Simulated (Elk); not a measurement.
MgS:

```
CELL_PARAMETERS angstrom
0.00000 2.83312 2.83312
2.83312 0.00000 2.83312
2.83312 2.83312 0.00000
ATOMIC_POSITIONS crystal
S 0.25000 0.25000 0.25000
Mg 0.00000 0.00000 0.00000
```

The cell comes from a database or a generator and needn't be the stable form of this composition.

Base run:

```yaml
Program: Elk 11.2.3 (patched build)
Functional: PBEsol
Potentials_or_basis: APW+lo
rgkmax: 8
k_mesh: 8 × 8 × 8
Occupations: fermi-dirac, width 0.05 eV
Spin: no spin polarisation
```

Its results: band gap on the k mesh 3.29 eV, direct.

Question: The run is repeated on the same cell with these changes: functional from PBEsol to LDA. What comes out?

Answer: Band gap on the k mesh 3.17 eV, direct.

Wall-clock times with 2 atoms in the input: LDA band structure, 42 s; PBEsol band structure, 42 s. They ran on 2 threads of Arm Neoverse N1. Each time covers all that its run computed. The hosts were shared, so the times are rough.
